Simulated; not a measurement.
# TiH2 (I4/mmm) in the unnamed code: further runs

The runs below take TiH2 through density of states, electric field gradients, with revPBE, BPBE.

All numbers are computed with the unnamed code; they aren't measurements. Logs are shortened: lines on timing, memory, paths and dates and some standing lists are left out, and cuts for length are marked.

## (1) The undisturbed crystal

It takes space group I4/mmm (No. 139, tetragonal). The conventional cell has a = 3.193 Å, b = 3.193 Å, c = 4.267 Å, α = 90.00°, β = 90.00°, γ = 90.00°. Ti (site symmetry 4/mmm) is surrounded by 8 H at 1.92 Å. Around H (site symmetry -4m2) lie 4 Ti at 1.92 Å and 2 H at 2.13 Å.

## (2) Density of states, revPBE (volume scaled by 1.25)

input.yaml

```yaml
crystal:
  lattice:
    - [-1.7197774913, 1.7197774913, 2.2982432056]
    - [1.7197774913, -1.7197774913, 2.2982432056]
    - [1.7197774913, 1.7197774913, -2.2982432056]
  atoms:
    - { symbol: Ti, position: [0.0, 0.0, 0.0] }
    - { symbol: H, position: [0.25, 0.75, 0.5] }
    - { symbol: H, position: [0.75, 0.25, 0.5] }
hamiltonian:
  xc: revpbe
  pseudopotentials: { kind: paw, core: large }
kpoints:
  mp_grid: { grid: [12, 12, 12] }
scf:
  occupations: { method: cold, width: 0.025 }
  n_extra_bands: 7
  mixing: { preconditioner: kerker }
output:
  forces: true
  stress: true
  eigenvalues: true
  dos: { projected: false, de: 0.05, nscf_kmesh: { grid: [18, 18, 18] } }
basis:
  ecutwfc: "33.1 Ry"
```

Potentials or basis: unnamed-code PAW.

Launch:

```bash
> dft run input.yaml --threads 2 --pin off --max-ram 5120MiB --backend cpu --events-out ev --progress --plain --runs-dir out
```

The log of the run:

```text
Warning: of Ti the run reads no dataset of the core that `hamiltonian.pseudopotentials.core` asks for: this build lists none beside the file that it uses, or the input names that file
Warning: RAYON_NUM_THREADS=2 ignored (pool sized by the plan → 2); use --threads N
scf.n_extra_bands = 7 over 7 filled bands (N_el = 14.0): the run solves 14 bands
Engine: dft, aarch64-unknown-linux-gnu
Pseudopotentials: kind: paw
Pseudopotential: Ti, paw, valence charge 12, recommended cutoff 420 eV (normal), Ti.paw
Pseudopotential: H, paw, valence charge 1, recommended cutoff 420 eV (normal), H.paw
Functional definition: revPBE
  parameter kappa = 1.245
  parameter beta = 0.06672455060314922
  exchange = pbe_x(kappa = kappa, mu = beta*pi^2/3)
  correlation = pbe_c(beta = beta)
Crystal: 3 atoms, lattice volume = 27.189 Å³
Basis set: ecut = 450.3484423711014 eV, 583 PW (Γ), exchange–correlation on 48×48×48 points (8 copies of the dense FFT grid, shifted against one another)
Bands: 14, of which v1, the nominal top of the filled ones, is band 7 counted from 1 (6 counted from 0)
Symmetry: 16 space group operations
Space group: I4/mmm (ITA 139), of the structure as read, at distance tolerance 3.0e-5 Å
k-points: 163 of 1728
Non-local potential: Ti, projectors of the file, l = 0: 3, l = 1: 2, l = 2: 3, l = 3: 1
Non-local potential: H, projectors of the file, l = 0: 2, l = 1: 1
PAW form: soft (Blöchl's): semilocal exchange-correlation on the pseudo side does not see the compensation charge
PAW frozen core: Ti, regenerated for the run's functional, and the local potential with it (the file was generated under x = pbe(κ = 0.804, μ = 0.2195149727645171), c = pbe(β = 0.06672455060314922))
PAW one-centre angular grid: Ti, 590 points (default); XC on 64 Gauss nodes
PAW one-centre angular grid: H, 110 points (default); XC on 64 Gauss nodes
Initial density: superposition of atomic densities (neutral atoms: chi_scale 0, normalization atom), corrected by the library's trained network
Initial wavefunctions: pseudopotential atomic-orbital guess
Functional: x = revpbe(κ = 1.245, μ = 0.2195149727645171), c = pbe(β = 0.06672455060314922)
SCF iter   1: F=—  HF=-2535.665163 eV  |F-HF|=—  |Δ(HF+E_count)|=         —  Δρ=5.09e-3  dr2=4.20e-3  ethr=1.77e-3  ⟨swp⟩=4.6  Hψ=10385  notcnv=0
SCF iter   2: F=—  HF=-2535.664988 eV  |F-HF|=—  |Δ(HF+E_count)|=   1.75e-4  S|Δr|=    0.00e0  Δρ=2.75e-3  dr2=9.20e-4  ethr=3.00e-5  ⟨swp⟩=2.0  Hψ=4370  notcnv=0  defer=338
SCF iter   3: F=—  HF=-2535.665379 eV  |F-HF|=—  |Δ(HF+E_count)|=   3.91e-4  S|Δr|=    0.00e0  Δρ=8.15e-4  dr2=1.11e-4  ethr=6.57e-6  ⟨swp⟩=1.0  Hψ=1941  notcnv=0  defer=338
SCF iter   4: F=—  HF=-2535.665421 eV  |F-HF|=—  |Δ(HF+E_count)|=   4.19e-5  S|Δr|=    0.00e0  Δρ=1.78e-4  dr2=8.03e-6  ethr=7.90e-7  ⟨swp⟩=1.8  Hψ=2131  notcnv=0  defer=338
SCF iter   5: F=—  HF=-2535.665439 eV  |F-HF|=—  |Δ(HF+E_count)|=   1.77e-5  S|Δr|=    0.00e0  Δρ=4.32e-5  dr2=4.98e-7  ethr=5.74e-8  ⟨swp⟩=2.2  Hψ=2374  notcnv=0  defer=338
SCF iter   6: F=-2535.665439 eV  HF=-2535.665439 eV  |F-HF|=7.20e-9  |Δ(HF+E_count)|=   6.50e-9  S|Δr|=    0.00e0  Δρ=1.16e-5  dr2=2.62e-8  ethr=7.14e-10  ⟨swp⟩=7.0  Hψ=9786  notcnv=0
SCF 1 converged in 6 iterations: F = -2535.665439 eV  dr2 = 2.62e-8
NSCF: frozen V_eff on 480 k-points
SCF converged after 6 iterations
Stability not checked: this state was not tested for a lower state beside it, because cold or Methfessel-Paxton smearing, or corrected tetrahedra, fill the levels in a way that the test cannot read (fill_not_monotonic; see scf.lower_state_search)
Free energy (F): -2535.665439 eV
Harris-Foulkes:  -2535.665439 eV  (|F-HF|=7.20e-9)
Internal energy: -2535.665671 eV  (E = F + TS)
E sigma→0 (E₀):  -2535.665516 eV
Entropy (-TS):   0.000232 eV (0.077 meV/atom)
Fermi energy:    9.111407 eV
--- Per-component energies (eV) ---
  E_band       = -214.390545
  E_kinetic    = 294.989937
  E_local      = -1002.866243  (includes V_loc(G=0)·N_el)
  E_nonlocal   = 10.063892
  E_hartree    = 399.117543
  E_xc         = -114.629665
  E_vxc        = -143.862559  (∫ρ·V_xc dr)
  E_paw        = -1051.130589  (= ΣΔE_a)
  E_vpaw       = -170.951429  (= ΣTr[D̂ρ^β])
  E_aug_tail   = -0.001641  (compensation charges beyond the density's cutoff)
  E_ewald      = -1071.171109
  E_core_change = -0.037795  (= ΣΔE_core)
  E_smearing   = 0.000232  (= −TS)
  E_closure    = -0.000000  (closes the sum)
  Σ components = -2535.665439   (vs F -2535.665439, Δ=0.00e0)
--- Forces (eV/Å), atoms counted from 1 ---
  atom   1  Ti    -0.00000000     0.00000000     0.00000000
  atom   2  H      0.00000000    -0.00000000     0.00000000
  atom   3  H      0.00000000    -0.00000000     0.00000000
  max |Σ_I F_I| component: 7.59e-19 eV/Å
--- Stress (GPa, compression-positive) ---
      -19.317122       0.000000      -0.000000
        0.000000     -19.317122      -0.000000
        0.000000       0.000000     -18.282322
  P = ⅓ Tr σ = -18.9722 GPa (-189.722 kbar)
--- Band table (eV; the first three rows and the last of 163) ---
  k-point 0: bands = ["-48.5948", "-24.7004", "-24.7004", "-24.6877", "-0.2407", "8.8550", "8.8550", "9.0898", "9.2917", "10.0200", "10.3297", "21.3240", "23.0259", "23.0259"]
  k-point 1: bands = ["-48.5931", "-24.7117", "-24.7033", "-24.6919", "-0.0629", "7.6947", "8.9455", "9.1585", "9.9284", "10.3236", "10.5428", "20.2070", "21.9750", "22.4168"]
  k-point 2: bands = ["-48.5886", "-24.7422", "-24.7112", "-24.7033", "0.4564", "6.5133", "9.2130", "9.3640", "9.5617", "10.3896", "11.9607", "18.6785", "20.2749", "20.6623"]
  k-point 162: bands = ["-48.5660", "-24.8516", "-24.7685", "-24.7685", "3.8491", "4.5372", "6.9152", "10.7936", "10.8475", "10.8475", "14.8896", "14.9911", "15.0649", "15.0649"]
```

Run time: 3.1 s. Hardware: 2 threads of Arm Neoverse V2, shared host; peak memory 0.34 GiB.

What came out:

- Free energy: -2535.6654 eV
- Pressure: -19.0 GPa
- Band gap on the k mesh: none (metal or under the smearing width)
- Density of states at the Fermi level: 1.60 states/eV per cell

States per cell in windows of 1 eV (zero at the Fermi level; states under -8 eV left out):
| from (eV) | total |
| --- | --- |
| -8.0 | 0.34 |
| -7.0 | 0.64 |
| -6.0 | 0.87 |
| -5.0 | 1.51 |
| -4.0 | 0.31 |
| -3.0 | 0.13 |
| -2.0 | 0.72 |
| -1.0 | 1.20 |
| 0.0 | 2.30 |
| 1.0 | 3.08 |
| 2.0 | 0.79 |
| 3.0 | 1.34 |
| 4.0 | 0.59 |
| 5.0 | 0.64 |
| 6.0 | 1.19 |
| 7.0 | 1.18 |

Caveat: the PAW data sets come from PBE, with cores solved anew for the run's functional, which leaves a small shift of forces and pressure.

## (3) Electric field gradients, BPBE, non-collinear spin, ferromagnetic start (cell strained at random at fixed volume)

input.yaml

```yaml
crystal:
  lattice:
    - [-1.598028, 1.619033, 2.104446]
    - [1.63137, -1.620564, 2.130541]
    - [1.568812, 1.591348, -2.105591]
  atoms:
    - { symbol: Ti, position: [0.0, 0.0, 0.0], spin: 1.0, spin_axis: [1.0, 0.0, 0.0] }
    - { symbol: H, position: [0.25, 0.75, 0.5] }
    - { symbol: H, position: [0.75, 0.25, 0.5] }
hamiltonian:
  xc: { exchange: b88, correlation: pbe }
  pseudopotentials: { kind: paw, source: jth }
magnetization:
  noncollinear: true
  spin_orbit: false
kpoints:
  mp_grid: { grid: [8, 8, 9] }
scf:
  occupations: { method: methfessel_paxton, width: 0.1 }
output:
  forces: true
  stress: true
  eigenvalues: true
  efg: {}
```

Potentials or basis: JTH PAW.

Launch:

```bash
> dft run input.yaml --threads 2 --pin off --max-ram 5120MiB --backend cpu --events-out ev --progress --plain --runs-dir out
```

The log of the run:

```text
Warning: the checks of this Ti dataset prove no rule for summing its radial tables, as where they were carried onto another mesh than they were made on, and Gregory's rule is taken, under which a leading mesh point left out moves its sums only by what lay on the interval it spanned. That does not make them correct, and they differ from Quantum ESPRESSO's on this file; a re-export a fraction of a mesh step off can move them. hamiltonian.pseudopotentials.radial_quadrature: simpson_from_first_knot sums it by `pw.x`'s rule; on a PAW file no value gives `pw.x`'s numbers. What more to know: hamiltonian.pseudopotentials.radial_quadrature, in the input reference
Warning: the checks of this H dataset prove no rule for summing its radial tables, as where they were carried onto another mesh than they were made on, and Gregory's rule is taken, under which a leading mesh point left out moves its sums only by what lay on the interval it spanned. That does not make them correct, and they differ from Quantum ESPRESSO's on this file; a re-export a fraction of a mesh step off can move them. hamiltonian.pseudopotentials.radial_quadrature: simpson_from_first_knot sums it by `pw.x`'s rule; on a PAW file no value gives `pw.x`'s numbers. What more to know: hamiltonian.pseudopotentials.radial_quadrature, in the input reference
Warning: RAYON_NUM_THREADS=2 ignored (pool sized by the plan → 2); use --threads N
[... 2 set-up lines as earlier in the session ...]
Pseudopotential: Ti, paw, valence charge 12, recommended cutoff 1230 eV (normal), Ti.paw
Pseudopotential: H, paw, valence charge 1, recommended cutoff 630 eV (normal), H.paw
Functional definition: unnamed
  exchange = b88_x
  correlation = pbe_c
this run first makes a single point of its starting geometry on two collinear spin channels, or without spin where it has no moments, for its own SCFs to start from. `scf.lower_state_search: off` leaves that single point out
Crystal: 3 atoms, lattice volume = 21.752 Å³
Basis set: ecut = 1230 eV, 2115 PW (Γ), exchange–correlation on 72×72×72 points (8 copies of the dense FFT grid, shifted against one another)
Bands: 12, of which v1, the nominal top of the filled ones, is band 7 counted from 1 (6 counted from 0)
Symmetry: 2 space group operations
Space group: P-1 (ITA 2), of the structure as read, at distance tolerance 2.8e-5 Å
Magnetic group: BNS 2.4 (UNI 4), of the structure as read, at distance tolerance 2.8e-5 Å
k-points: 290 of 576
Non-local potential: Ti, projectors of the file, l = 0: 2, l = 1: 2, l = 2: 2
[... 5 set-up lines as earlier in the session ...]
Initial density: superposition of atomic densities (chi_scale 0.1, normalization cell, long waves kept (reshape's long-wave potential 0.00 eV rms))
Starting moments: Σ|m| = 1 μB on 1 of 3 sites
[... 1 set-up line as earlier in the session ...]
[... 49 lines left out ...]
--- Per-component energies (eV) ---
  E_band       = -172.716830
  E_kinetic    = 241.873897
  E_local      = -937.879929  (includes V_loc(G=0)·N_el)
  E_nonlocal   = 121.658215
  E_hartree    = 337.763540
  E_xc         = -108.382311
  E_vxc        = -124.482042  (∫ρ·V_xc dr)
  E_paw        = -1039.335623  (= ΣΔE_a)
  E_vpaw       = -149.414088  (= ΣTr[D̂ρ^β])
  E_aug_tail   = 0.000008  (compensation charges beyond the density's cutoff)
  E_ewald      = -1153.925978
  E_core_change = -0.012377  (= ΣΔE_core)
  E_smearing   = -0.000013  (= −TS)
  E_closure    = 0.000000  (closes the sum)
  Σ components = -2538.240570   (vs F -2538.240570, Δ=0.00e0)
--- Forces (eV/Å), atoms counted from 1 ---
  atom   1  Ti     0.00000000     0.00000000     0.00000000
  atom   2  H     -0.05748772    -0.00111832     0.01400351
  atom   3  H      0.05748772     0.00111832    -0.01400351
  max |Σ_I F_I| component: 1.73e-18 eV/Å
--- Stress (GPa, compression-positive) ---
       -0.692762       0.056872      -0.761694
        0.056872      -1.331322       0.094617
       -0.761694       0.094617      -0.995175
  P = ⅓ Tr σ = -1.0064 GPa (-10.064 kbar)
--- PAW observables at the nuclei: V_zz in 10²¹ V/m², potentials from the cell's mean, atoms counted from 1 ---
  atom   1  Ti V_zz =    -0.732708   η = 0.3827   by run symmetry: allowed
            electrostatic potential = -2527.989447 V   contact ρ = none
  atom   2  H  V_zz =    +0.041545   η = 0.7561   by run symmetry: allowed
            electrostatic potential = -45.746198 V   contact ρ = none
  atom   3  H  V_zz =    +0.041545   η = 0.7561   by run symmetry: allowed
            electrostatic potential = -45.746198 V   contact ρ = none
--- Band table (eV; the first three rows and the last of 290) ---
  k-point 0: bands = ["-45.1506", "-45.1506", "-21.2668", "-21.2668", "-21.2544", "-21.2544", "-21.2274", "-21.2274", "1.5579", "1.5579", "11.6612", "11.6612", "11.7636", "11.7636", "12.0787", "12.0787", "12.5703", "12.5703", "13.2798", "13.2798", "13.7817", "13.7817"]
  k-point 1: bands = ["-45.1421", "-45.1421", "-21.2988", "-21.2988", "-21.2782", "-21.2782", "-21.2477", "-21.2477", "1.9511", "1.9511", "9.9356", "9.9357", "11.8886", "11.8886", "12.2248", "12.2248", "13.0796", "13.0796", "13.7248", "13.7248", "14.6507", "14.6507"]
  k-point 2: bands = ["-45.1205", "-45.1205", "-21.4142", "-21.4142", "-21.3113", "-21.3113", "-21.2884", "-21.2884", "3.0613", "3.0613", "8.1919", "8.1919", "12.1494", "12.1494", "12.5459", "12.5459", "12.6943", "12.6943", "13.9024", "13.9024", "16.9771", "16.9771"]
  k-point 289: bands = ["-45.0673", "-45.0673", "-21.6063", "-21.6063", "-21.4181", "-21.4181", "-21.4113", "-21.4113", "5.7667", "5.7667", "7.4316", "7.4316", "9.2611", "9.2611", "14.2668", "14.2668", "14.4281", "14.4281", "14.6242", "14.6242", "18.4313", "18.4313"]
```

Run time: 56 s. Hardware: 2 threads of Arm Neoverse V2, shared host; peak memory 1.6 GiB.

Results:

| Property | Result |
| --- | --- |
| Free energy | -2538.2406 eV |
| Pressure | -1.0 GPa |
| Largest force | 0.059 eV/Å |
| Band gap on the k mesh | none (metal or under the smearing width) |
| Net moment | 0.00 μB per cell |
| Absolute moment | 0.00 μB per cell |

Forces in eV/Å, atoms in the order of the input:
```
Ti   0.000  0.000  0.000
H   -0.057 -0.001  0.014
H    0.057  0.001 -0.014
```

Stress tensor (GPa, compression positive):
```
-0.69  0.06 -0.76
 0.06 -1.33  0.09
-0.76  0.09 -1.00
```

Moments on the atoms (μB; x, y, z):
```
Ti  0.00 0.00 0.00
H   0.00 0.00 0.00
H   0.00 0.00 0.00
```

Caveat: the starting moments weren't kept.

## (4) For comparison

An earlier run on the cell as given: functional PBE; potentials or basis unnamed-code PAW; cutoff 420 eV (not typed: the program's choice for these potentials); k mesh 12 × 12 × 12; occupations fermi-dirac, width 0.05 eV; no spin polarisation.

* Pressure: -1.0 GPa
* Band gap on the k mesh: none (metal or under the smearing width)

## (5) Summary

```csv
task,level,potentials or basis,spin,cell,k mesh,cutoff (eV),smearing,other keys,gap on the mesh (eV),pressure (GPa)
density of states,revPBE,unnamed-code PAW,off,volume scaled by 1.25,12 × 12 × 12,450,cold 0.025 eV,scf.occupations.method = cold; scf.occupations.width = 0.025; …,none,-19.0
electric field gradients,BPBE,JTH PAW,"non-collinear, ferromagnetic start",cell strained at random at fixed volume,8 × 8 × 9,1230,methfessel-paxton 0.1 eV,-,none,-1.0
single point,PBE,unnamed-code PAW,off,as given,12 × 12 × 12,420,fermi-dirac 0.05 eV,-,none,-1.0
```

Caveats: the PAW data sets come from PBE, with cores solved anew for the run's functional, which leaves a small shift of forces and pressure (some runs); the starting moments weren't kept (some runs).

Total energies depend on the potentials used, so only differences within one code and one set of settings carry meaning.
